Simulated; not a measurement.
# GaN (P6_3mc): further runs

The runs below take GaN through band structure, with r2SCAN, PBEsol.

All numbers are computed with an electronic-structure code; they aren't measurements. Logs are shortened: lines on timing, memory, paths and dates and some standing lists are left out, and cuts for length are marked.

**Experimental background.**

From “Studying electronic properties in GaN without electrical contacts using γ-γ vs e−-γ Perturbed Angular Correlations”, 2019, pmc:6823545, for a bulk crystal of GaN: band gap 3.503 ± 0.005 eV (direct).

The results are compared with them further down.

**1. The crystal as given**

Symmetry: P6_3mc, No. 186, hexagonal system. Conventional cell: a = 3.180 Å, b = 3.180 Å, c = 5.166 Å, α = 90.00°, β = 90.00°, γ = 120.00°. Ga (site symmetry 3m) is surrounded by 4 N at 1.94 to 1.95 Å. N (site symmetry 3m) is surrounded by 4 Ga at 1.94 to 1.95 Å.

**2. Band structure, r2SCAN**

Contents of input.yaml:

```yaml
crystal:
  lattice:
    - [3.18, 0.0, 0.0]
    - [-1.59, 2.753960784, 0.0]
    - [0.0, 0.0, 5.166]
  atoms:
    - { symbol: Ga, position: [0.6666666667, 0.3333333333, 0.5] }
    - { symbol: Ga, position: [0.3333333333, 0.6666666667, 0.0] }
    - { symbol: "N", position: [0.6666666667, 0.3333333333, 0.875] }
    - { symbol: "N", position: [0.3333333333, 0.6666666667, 0.375] }
hamiltonian:
  xc: r2scan
  pseudopotentials: { kind: paw }
kpoints:
  mp_grid: { grid: [10, 10, 5] }
  band_path:
    path:
      - [[0.0, 0.0, 0.0], [0.5, 0.0, 0.0], [0.3333333333, 0.3333333333, 0.0], [0.0, 0.0, 0.0], [0.0, 0.0, 0.5], [0.5, 0.0, 0.5], [0.3333333333, 0.3333333333, 0.5], [0.0, 0.0, 0.5]]
      - [[0.5, 0.0, 0.5], [0.5, 0.0, 0.0]]
      - [[0.3333333333, 0.3333333333, 0.0], [0.3333333333, 0.3333333333, 0.5]]
    npoints: 14
scf:
  occupations: { method: fermi_dirac, width: 0.05 }
  n_extra_bands: 10
output:
  forces: true
  stress: true
  eigenvalues: true
  fatbands: false
```

Potentials or basis: built-in PAW.

Run with:

```sh
> dft run input.yaml --threads 2 --pin off --max-ram 5632MiB --backend cpu --events-out ev --progress --plain --runs-dir out
```

Log:

```text
Warning: RAYON_NUM_THREADS=2 ignored (pool sized by the plan → 2); use --threads N
scf.n_extra_bands = 10 over 18 filled bands (N_el = 36.0): the run solves 28 bands
Engine: dft, x86_64-unknown-linux-gnu
Pseudopotentials: kind: paw
Pseudopotential: Ga, paw, valence charge 13, recommended cutoff 500 eV (meta_gga), Ga.paw
Pseudopotential: N, paw, valence charge 5, recommended cutoff 500 eV (meta_gga), N.paw
Functional definition: r2SCAN
  parameter k0 = 0.174
  parameter k1 = 0.065
  parameter a1 = 4.9479
  exchange = r2scan_x(k0 = k0, k1 = k1, a1 = a1)
  correlation = r2scan_c
Crystal: 4 atoms, lattice volume = 45.242 Å³
Basis set: ecut = 500 eV, 1129 PW (Γ), exchange–correlation on 96×96×160 points (64 copies of the dense FFT grid, shifted against one another)
Bands: 28, of which v1, the nominal top of the filled ones, is band 18 counted from 1 (17 counted from 0)
Symmetry: 12 space group operations
Space group: P63mc (ITA 186), of the structure as read, at distance tolerance 3.6e-5 Å
k-points: 42 of 500 (time reversal used)
Non-local potential: Ga, projectors of the file, l = 0: 2, l = 1: 2, l = 2: 3, l = 3: 1
Non-local potential: N, projectors of the file, l = 0: 2, l = 1: 2, l = 2: 1
PAW form: soft (Blöchl's): semilocal exchange-correlation on the pseudo side does not see the compensation charge
PAW frozen core: Ga, regenerated for the run's functional (the file was generated under x = pbe(κ = 0.804, μ = 0.2195149727645171), c = pbe(β = 0.06672455060314922))
PAW frozen core: N, regenerated for the run's functional (the file was generated under x = pbe(κ = 0.804, μ = 0.2195149727645171), c = pbe(β = 0.06672455060314922))
PAW one-centre angular grid: Ga, 590 points (default); XC on 160 Gauss nodes
PAW one-centre angular grid: N, 302 points (default); XC on 160 Gauss nodes
Initial density: superposition of atomic densities (neutral atoms: chi_scale 0, normalization atom), corrected by the library's trained network
Initial wavefunctions: pseudopotential atomic-orbital guess
Functional: x = r2scan, c = r2scan; τ floored in thin density (d = 2e-4 eV/Å³)
SCF iter   1: F=—  HF=-8352.707876 eV  |F-HF|=—  |Δ(HF+E_count)|=         —  Δρ=1.25e-2  dr2=2.66e-2  dr2_τ=1.95e-1  ethr=1.77e-3  ⟨swp⟩=5.1  Hψ=4833  notcnv=0  defer=13
preconditioner: auto → Resta (q_TF=auto, 2.626 Å⁻¹)  ε∞=3.4  [insulator: Δε(μ)=2.343 eV  Ē_g=21.297 eV  σ=0.050 eV  W_gap=1.00  n_scr=22 (ndim 8)  ℏωp=33.1 eV  f_vac=0.008  D(μ)=0.00/eV (n_scr^D=0)  ε∞_Penn≈3.4]
SCF iter   2: F=—  HF=-8352.772259 eV  |F-HF|=—  |Δ(HF+E_count)|=   6.44e-2  Δρ=5.76e-3  dr2=9.21e-3  dr2_τ=3.17e-4  ethr=7.39e-5  ⟨swp⟩=2.0  Hψ=2585  notcnv=0  defer=103
SCF iter   3: F=—  HF=-8352.771741 eV  |F-HF|=—  |Δ(HF+E_count)|=   5.18e-4  Δρ=3.63e-3  dr2=2.43e-3  dr2_τ=9.31e-5  ethr=2.56e-5  ⟨swp⟩=2.1  Hψ=1748  notcnv=0  defer=103
SCF iter   4: F=—  HF=-8352.771811 eV  |F-HF|=—  |Δ(HF+E_count)|=   7.05e-5  Δρ=5.08e-4  dr2=7.77e-5  dr2_τ=1.34e-5  ethr=6.74e-6  ⟨swp⟩=1.0  Hψ=1073  notcnv=0  defer=103
SCF iter   5: F=—  HF=-8352.771815 eV  |F-HF|=—  |Δ(HF+E_count)|=   3.30e-6  Δρ=1.54e-4  dr2=5.33e-6  dr2_τ=7.59e-7  ethr=2.16e-7  ⟨swp⟩=2.0  Hψ=1827  notcnv=0  defer=103
SCF iter   6: F=—  HF=-8352.771819 eV  |F-HF|=—  |Δ(HF+E_count)|=   4.14e-6  Δρ=6.40e-5  dr2=1.98e-6  dr2_τ=9.68e-8  ethr=1.48e-8  ⟨swp⟩=2.9  Hψ=1763  notcnv=0  defer=103
SCF iter   7: F=—  HF=-8352.771818 eV  |F-HF|=—  |Δ(HF+E_count)|=   2.60e-7  Δρ=1.84e-5  dr2=1.49e-7  dr2_τ=6.36e-10  ethr=5.51e-9  ⟨swp⟩=2.0  Hψ=1231  notcnv=0  defer=103
SCF iter   8: F=-8352.771818 eV  HF=-8352.771818 eV  |F-HF|=1.49e-10  |Δ(HF+E_count)|=   1.69e-8  Δρ=1.20e-6  dr2=7.23e-10  dr2_τ=1.27e-11  ethr=2.78e-10  ⟨swp⟩=8.0  Hψ=4748  notcnv=0
SCF 1 converged in 8 iterations: F = -8352.771818 eV  dr2 = 7.23e-10
NSCF: frozen V_eff on 129 k-points
SCF converged after 8 iterations
Free energy (F): -8352.771818 eV
Harris-Foulkes:  -8352.771818 eV  (|F-HF|=1.49e-10)
Internal energy: -8352.771818 eV  (E = F + TS)
E sigma→0 (E₀):  -8352.771818 eV
Fermi energy:    10.802370 eV
--- Per-component energies (eV) ---
  E_band       = -27.032977
  E_kinetic    = 494.833497
  E_local      = -3895.677730  (includes V_loc(G=0)·N_el)
  E_nonlocal   = 953.007696
  E_hartree    = 1798.716906
  E_xc         = -243.725645
  E_vxc        = -287.509056  (∫ρ·V_xc dr)
  E_paw        = -4274.734505  (= ΣΔE_a)
  E_vpaw       = -904.810658  (= ΣTr[D̂ρ^β])
  E_aug_tail   = -0.000041  (compensation charges beyond the density's cutoff)
  E_vtau       = 15.689865  (kinetic-family band-sum trace: ∫τ·v_τ [+ j·A + Jᵃ·Aᵃ] dr)
  E_ewald      = -3183.826728
  E_core_change = -1.365269  (= ΣΔE_core)
  E_smearing   = -0.000000  (= −TS)
  E_closure    = 0.000000  (closes the sum)
  Σ components = -8352.771818   (vs F -8352.771818, Δ=0.00e0)
--- Forces (eV/Å), atoms counted from 1 ---
  atom   1  Ga     0.00000000    -0.00000000    -0.14168098
  atom   2  Ga     0.00000000     0.00000000    -0.14168098
  atom   3  N      0.00000000    -0.00000000     0.14169152
  atom   4  N      0.00000000     0.00000000     0.14169152
  max |Σ_I F_I| component: 2.11e-5 eV/Å
--- Stress (GPa, compression-positive) ---
        0.394344       0.000000      -0.000000
        0.000000       0.394344       0.000000
       -0.000000       0.000000       2.431965
  P = ⅓ Tr σ = 1.0736 GPa (10.736 kbar)
--- Band table (eV; the first three rows and the last of 42) ---
  k-point 0: bands = ["-7.2889", "-6.2871", "-4.3309", "-4.3089", "-4.3089", "-4.2389", "-4.2389", "-4.0278", "-4.0278", "-3.9271", "-3.9271", "-2.7800", "2.3141", "8.4822", "8.4822", "9.5167", "9.5750", "9.5750", "11.9582", "14.4329", "19.5832", "20.1804", "20.1804", "21.1559", "22.1130", "22.1130", "24.9801", "25.9544"]
  k-point 1: bands = ["-7.1720", "-6.3474", "-4.3058", "-4.3058", "-4.2956", "-4.2490", "-4.2490", "-4.0149", "-4.0149", "-3.9337", "-3.9337", "-3.1452", "3.0303", "8.4508", "8.5819", "8.5819", "9.4661", "9.4661", "12.8359", "14.5055", "19.2976", "20.2255", "20.2255", "20.2708", "21.7277", "21.7277", "25.3846", "26.5265"]
  k-point 2: bands = ["-6.8747", "-6.5500", "-4.2938", "-4.2938", "-4.2720", "-4.2720", "-4.1417", "-3.9848", "-3.9848", "-3.9539", "-3.9539", "-3.7544", "4.6651", "6.5970", "8.8475", "8.8475", "9.1853", "9.1853", "14.0092", "14.5418", "18.8338", "19.0873", "20.4685", "20.4685", "21.0139", "21.0139", "26.2435", "27.3991"]
  k-point 41: bands = ["-6.1254", "-6.1035", "-4.2030", "-4.1807", "-4.1663", "-4.1158", "-4.0198", "-4.0167", "-3.9808", "-3.9728", "-2.4872", "-2.3754", "3.2840", "3.4091", "5.0688", "5.8257", "7.7142", "8.0138", "16.4303", "16.5142", "17.5135", "18.0314", "19.3464", "19.5445", "23.4256", "24.1716", "24.8898", "25.5707"]
```

Wall time 24 s (2 threads of Intel Xeon at 2.50GHz (Skylake/Cascade Lake), shared host); peak memory 0.47 GiB.

Results:

```yaml
Free_energy: -8352.7718 eV
Pressure: 1.1 GPa
Largest_force: 0.142 eV/Å
Band_gap_on_the_k_mesh: 2.38 eV, direct
Band_gap_along_the_path: 2.38 eV, direct
```

Forces in eV/Å, atoms in the order of the input:
```
Ga   0.000  0.000 -0.142
Ga   0.000  0.000 -0.142
N    0.000  0.000  0.142
N    0.000  0.000  0.142
```

Stress tensor (GPa, compression positive):
```
0.39 0.00 0.00
0.00 0.39 0.00
0.00 0.00 2.43
```

Levels at the corners of the path, in eV from the valence-band top:
```csv
point,band 16,band 17,band 18,band 19,band 20,band 21
Γ,-0.06,0.00,0.00,2.38,4.86,10.01
M,-2.86,-2.29,-1.02,5.59,6.16,6.58
K,-3.10,-3.10,-2.79,5.56,8.60,8.60
Γ,-0.06,0.00,0.00,2.38,4.86,10.01
A,-0.56,-0.56,-0.56,4.80,4.80,9.25
L,-2.02,-1.98,-1.98,4.91,4.91,8.49
H,-4.32,-1.55,-1.55,7.09,7.09,7.88
A,-0.56,-0.56,-0.56,4.80,4.80,9.25
L,-2.02,-1.98,-1.98,4.91,4.91,8.49
M,-2.86,-2.29,-1.02,5.59,6.16,6.58
K,-3.10,-3.10,-2.79,5.56,8.60,8.60
H,-4.32,-1.55,-1.55,7.09,7.09,7.88
```

Caveat: the PAW data sets come from PBE, with cores solved anew for the run's functional, which leaves a small shift of forces and pressure.

**3. Band structure, PBEsol, spin-orbit coupling, no magnetisation**

Edit input.yaml of step 2 so:

```diff
@@ -11,6 +11,9 @@
 hamiltonian:
-  xc: r2scan
-  pseudopotentials: { kind: paw }
+  xc: pbesol
+  pseudopotentials: { kind: paw_fr }
+magnetization:
+  noncollinear: true
+  spin_orbit: true
 kpoints:
-  mp_grid: { grid: [10, 10, 5] }
+  mp_grid: { grid: [7, 7, 4] }
   band_path:
@@ -22,3 +25,3 @@
 scf:
-  occupations: { method: fermi_dirac, width: 0.05 }
+  occupations: { method: gaussian, width: 0.01 }
   n_extra_bands: 10
@@ -28,2 +31,2 @@
   eigenvalues: true
-  fatbands: false
+  fatbands: true
```

Potentials or basis: built-in PAW.

Run with:

```sh
> dft run input.yaml --threads 2 --pin off --max-ram 5632MiB --backend cpu --events-out ev --progress --plain --runs-dir out
```

Log:

```text
Warning: RAYON_NUM_THREADS=2 ignored (pool sized by the plan → 2); use --threads N
scf.n_extra_bands = 10 over 36 filled bands (N_el = 36.0): the run solves 46 bands
[... 79 lines left out ...]
  k-point 1: bands = ["-6.1682", "-6.1682", "-5.4781", "-5.4781", "-3.9655", "-3.9655", "-3.9319", "-3.9319", "-3.9207", "-3.9207", "-3.6244", "-3.6244", "-3.5806", "-3.5806", "-3.4546", "-3.4546", "-3.3941", "-3.3941", "-3.3728", "-3.3728", "-3.2799", "-3.2799", "-2.6657", "-2.6657", "3.5868", "3.5868", "8.1427", "8.1427", "8.7753", "8.7753", "8.7997", "8.7997", "9.5422", "9.5422", "9.5526", "9.5526", "12.8120", "12.8120", "14.0376", "14.0376", "18.4684", "18.4684", "19.1827", "19.1827", "19.5615", "19.5615"]
  k-point 2: bands = ["-5.7653", "-5.7653", "-5.7653", "-5.7653", "-3.9514", "-3.9514", "-3.9514", "-3.9514", "-3.7638", "-3.7638", "-3.7638", "-3.7638", "-3.5018", "-3.5018", "-3.5018", "-3.5018", "-3.3241", "-3.3241", "-3.3241", "-3.3241", "-3.2768", "-3.2768", "-3.2768", "-3.2768", "5.8057", "5.8057", "5.8057", "5.8057", "9.1514", "9.1514", "9.1514", "9.1514", "9.1701", "9.1701", "9.1701", "9.1701", "13.9347", "13.9347", "13.9347", "13.9347", "18.1389", "18.1389", "18.1389", "18.1389", "19.9652", "19.9652"]
  k-point 23: bands = ["-5.2738", "-5.2738", "-5.2192", "-5.2192", "-3.8944", "-3.8944", "-3.8117", "-3.8117", "-3.7137", "-3.7137", "-3.5760", "-3.5760", "-3.4514", "-3.4514", "-3.3894", "-3.3894", "-3.3270", "-3.3270", "-3.2975", "-3.2975", "-1.8311", "-1.8311", "-1.7425", "-1.7425", "3.4737", "3.4737", "3.4803", "3.4803", "5.7152", "5.7152", "5.7643", "5.7643", "8.1271", "8.1271", "8.1398", "8.1398", "15.7483", "15.7483", "15.7744", "15.7744", "17.3176", "17.3176", "17.3507", "17.3507", "18.6576", "18.6576"]
```

bands.tsv:

```text
[... 131 lines left out ...]
```

Wall time 56 s (2 threads of Intel Xeon at 2.50GHz (Skylake/Cascade Lake), shared host); peak memory 0.56 GiB.

Results:

* Free energy: -8245.8432 eV
* Pressure: 1.0 GPa
* Largest force: 0.133 eV/Å
* Band gap on the k mesh: 1.90 eV, direct
* Band gap along the path: 1.90 eV, direct

Forces in eV/Å, atoms in the order of the input:
```
Ga   0.000  0.000 -0.133
Ga   0.000  0.000 -0.133
N    0.000  0.000  0.133
N    0.000  0.000  0.133
```

Stress tensor (GPa, compression positive):
```
0.30 0.00 0.00
0.00 0.30 0.00
0.00 0.00 2.38
```

Levels at the corners of the path, in eV from the valence-band top:
| point | band 34 | band 35 | band 36 | band 37 | band 38 | band 39 |
| --- | --- | --- | --- | --- | --- | --- |
| Γ | -0.01 | 0.00 | 0.00 | 1.90 | 1.90 | 4.21 |
| M | -2.31 | -1.00 | -1.00 | 4.94 | 4.94 | 5.53 |
| K | -3.06 | -2.76 | -2.76 | 4.96 | 4.96 | 7.82 |
| Γ | -0.01 | 0.00 | 0.00 | 1.90 | 1.90 | 4.21 |
| A | -0.54 | -0.54 | -0.54 | 4.22 | 4.22 | 4.22 |
| L | -1.94 | -1.94 | -1.94 | 4.30 | 4.30 | 4.30 |
| H | -1.53 | -1.52 | -1.52 | 6.38 | 6.38 | 6.41 |
| A | -0.54 | -0.54 | -0.54 | 4.22 | 4.22 | 4.22 |
| L | -1.94 | -1.94 | -1.94 | 4.30 | 4.30 | 4.30 |
| M | -2.31 | -1.00 | -1.00 | 4.94 | 4.94 | 5.53 |
| K | -3.06 | -2.76 | -2.76 | 4.96 | 4.96 | 7.82 |
| H | -1.53 | -1.52 | -1.52 | 6.38 | 6.38 | 6.41 |

Caveat: the pressure holds a Pulay correction of +0.5 GPa for the finite cutoff; the PAW data sets come from PBE, with cores solved anew for the run's functional, which leaves a small shift of forces and pressure.

**4. How close it comes**

Step 2. Measured gap of GaN: 3.503 eV (direct; quoted in “Studying electronic properties in GaN without electrical contacts using γ-γ vs e−-γ Perturbed Angular Correlations”, 2019, pmc:6823545). This calculation gives 2.38 eV (-1.12 eV). Spin-orbit coupling on Ga is left out. The value is that of r2SCAN, without temperature or zero-point motion.

Step 3. A measured gap of GaN is 3.503 eV (direct; quoted in “Studying electronic properties in GaN without electrical contacts using γ-γ vs e−-γ Perturbed Angular Correlations”, 2019, pmc:6823545); the calculated 1.90 eV misses it by -1.60 eV. The value is that of PBEsol, without temperature or zero-point motion. Semilocal functionals fall short of measured gaps as a rule.
